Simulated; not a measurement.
The cell comes from COD entry 9008837, which wasn't checked; take it as a given geometry. It differs from other determinations. The listed cell was then made from it by scaling, straining or moving an atom.

BeSe: DFT, PBE, all-electron PAW with datasets made for the crystal, scalar-relativistic. What sets it apart from a plain run of this crystal: equal xy, yz and zx engineering shear strains of +3 %.

Command: `dft run input.yaml --threads 1 --pin off --max-ram 3072MiB --backend cpu --events-out ev --progress --plain --runs-dir out` The run took 5 s on 1 thread of INTEL(R) XEON(R) PLATINUM 8581C CPU @ 2.30GHz (Emerald Rapids), on a shared host, peak memory 0.48 GiB.

```yaml
crystal:
  lattice:
    - [0.07605, 2.573025, 2.573025]
    - [2.573025, 0.07605, 2.573025]
    - [2.573025, 2.573025, 0.07605]
  atoms:
    - { symbol: Be, position: [0.0, 0.0, 0.0] }
    - { symbol: Se, position: [0.75, 0.75, 0.75] }
kpoints:
  mp_grid: { grid: [10, 10, 10] }
scf:
  occupations: { method: fermi_dirac, width: 0.03 }
hamiltonian:
  xc: pbe
  pseudopotentials: { kind: all_electron, datasets: crystal }
output:
  forces: true
  stress: true
  eigenvalues: true
  efg: { contact_densities: true }
```

Output (standing set-up lines are left out):

```
hamiltonian.pseudopotentials.datasets: crystal makes datasets for this crystal and solves the spheres of its atoms anew in each pass: cutoff 220.0 eV, the density's 1100.0 eV; for an error of 0.50 meV an atom under PBE, 1.0 meV for the cell; an energy difference from a run of another recipe may be off by several times the error for the cell, under r2SCAN by more, where some 0.1 meV an atom stays at smaller errors; Be in spheres of 1.058 Å, 2 of its electrons in bands; Se in spheres of 1.111 Å, 6 of its electrons in bands, 10 on its site; only band paths and densities of states list, in semicore columns, the levels of the semicore shells that are solved separately: 3d of Se
Crystal: 2 atoms, lattice volume = 32.559 Å³
Symmetry: 6 space group operations
Space group: R3m (ITA 160), of the structure as read, at distance tolerance 3.2e-5 Å
k-points: 116 of 1000 (time reversal used)
PAW one-centre angular grid: Be, 110 points (default); XC on its mesh's 2013 points in the sphere
PAW one-centre angular grid: Se, 110 points (default); XC on its mesh's 1833 points in the sphere
iter 1 solved again at ethr=6.61e-3 eV; its pass at ethr=1.00e-1 eV (dr2=5.28e-1 eV) is discarded
SCF iter   1: F=—  HF=-66529.151575 eV  |F-HF|=—  |Δ(HF+E_count)|=         —  Δρ=3.92e-2  dr2=5.18e-1  ethr=6.61e-3  ⟨swp⟩=3.0  Hψ=6489  notcnv=0
preconditioner: auto → none  [insulator: Δε(μ)=2.654 eV  Ē_g=12.465 eV  σ=0.030 eV  W_gap=1.00  n_scr=2 (ndim 8)  ℏωp=18.4 eV  f_vac=0.002  D(μ)=0.00/eV (n_scr^D=0)  ε∞_Penn≈3.2]
SCF iter   2: F=—  HF=-66529.098333 eV  |F-HF|=—  |Δ(HF+E_count)|=   5.32e-2  Δρ=1.70e-2  dr2=8.25e-2  ethr=6.47e-3  ⟨swp⟩=2.0  Hψ=1857  notcnv=0
iter 3 solved again at ethr=8.58e-6 eV; its pass at ethr=1.03e-3 eV (dr2=6.87e-4 eV) is discarded
SCF iter   3: F=—  HF=-66529.114440 eV  |F-HF|=—  |Δ(HF+E_count)|=   1.61e-2  Δρ=1.70e-3  dr2=6.92e-4  ethr=8.58e-6  ⟨swp⟩=2.6  Hψ=4721  notcnv=0  defer=1
SCF iter   4: F=—  HF=-66529.114930 eV  |F-HF|=—  |Δ(HF+E_count)|=   4.90e-4  Δρ=5.83e-4  dr2=6.91e-5  ethr=8.58e-6  ⟨swp⟩=2.0  Hψ=1457  notcnv=0
SCF iter   5: F=—  HF=-66529.114994 eV  |F-HF|=—  |Δ(HF+E_count)|=   6.35e-5  Δρ=1.55e-4  dr2=9.09e-6  ethr=8.64e-7  ⟨swp⟩=2.3  Hψ=1525  notcnv=0
SCF iter   6: F=—  HF=-66529.114993 eV  |F-HF|=—  |Δ(HF+E_count)|=   4.23e-7  Δρ=1.31e-5  dr2=7.83e-8  ethr=1.14e-7  ⟨swp⟩=2.5  Hψ=1481  notcnv=0
SCF iter   7: F=-66529.114993 eV  HF=-66529.114993 eV  |F-HF|=1.85e-8  |Δ(HF+E_count)|=   1.04e-8  Δρ=7.22e-6  dr2=2.18e-8  ethr=9.78e-10  ⟨swp⟩=3.0  Hψ=1854  notcnv=0
SCF 1 converged in 7 iterations: F = -66529.114990 eV  dr2 = 2.18e-8
  Residual-converged pass: ⟨swp⟩=3.0  Hψ=1660  notcnv=0  max |occ|·‖R‖ = 5.2e-6 eV (tolerance 5.3e-6 eV)  dr2=2.20e-8  dr2_onsite=1.38e-8  max |Δocc| = 0.0e0
  greatest PAW one-centre occupation: 0.650 electrons in one spin orbital (limit 2), on the Se atom at site 1 (counted from 0), in its partial waves of l = 0
SCF converged after 7 iterations
Free energy (F): -66529.114990 eV
Harris-Foulkes:  -66529.114990 eV  (|F-HF|=1.85e-8)
Internal energy: -66529.114990 eV  (E = F + TS)
E sigma→0 (E₀):  -66529.114990 eV
Past the cutoff: the bands carry plane waves up to 1.75 times it, of which those up to 1.5 times it add -0.000161 eV an atom, each by itself; the spheres take 0.000074 eV an atom off the energy for waves past 1.75 times it
By the cutoff:   a pressure is off by up to 0.005 GPa (1.2 times the spheres' own share and the shells' term, over an atom's volume, and 0.004 GPa: a bound that held against runs at twice the plane waves)
Past the cutoffs: a stress includes 0.0007 GPa for waves and charges beyond them, in addition to the slope of what the spheres take
In the spheres:  the bands' charges fall short by 1.4e-6 e at most (sound up to 1e-3), those of shells solved beside the bands by 1.0e-7 e (sound up to 5e-4)
Fermi energy:    9.415837 eV
--- Per-component energies (eV) ---
  The terms above E_closure are by the made datasets' own strengths, without shells solved beside the bands.
--- Forces (eV/Å), atoms counted from 1 ---
  atom   1  Be    -0.14029451    -0.14029451    -0.14029451
  atom   2  Se     0.14029289     0.14029289     0.14029289
  max |Σ_I F_I| component: 1.63e-6 eV/Å
--- Stress (GPa, compression-positive) ---
        5.658574      -2.618929      -2.618929
       -2.618929       5.658574      -2.618929
       -2.618929      -2.618929       5.658574
  P = ⅓ Tr σ = 5.6586 GPa (56.586 kbar)
  It holds what live shells' own plane waves past their cutoff add
--- PAW observables at the nuclei: V_zz in 10²¹ V/m², potentials from the cell's mean, atoms counted from 1 ---
  atom   1  Be V_zz =    +0.118781   η = 0.0000   by run symmetry: allowed
            electrostatic potential = -242.481346 V   contact ρ = 238.623599 e/Å³
  atom   2  Se V_zz =    +2.772024   η = 0.0000   by run symmetry: allowed
            electrostatic potential = -4709.766377 V   contact ρ = 262935.666914 e/Å³
--- Band table (eV; the first three rows and the last of 116) ---
  k-point 0: bands = ["-5.9712", "7.9754", "8.2010", "8.2010", "12.2985", "13.2738"]
  k-point 1: bands = ["-5.8622", "7.2340", "7.8542", "8.0294", "12.4735", "13.3243"]
  k-point 2: bands = ["-5.5520", "5.4912", "7.5246", "7.6494", "12.6054", "13.6533"]
  k-point 115: bands = ["-4.6813", "2.1386", "7.2135", "7.2135", "12.9888", "14.2881"]
```
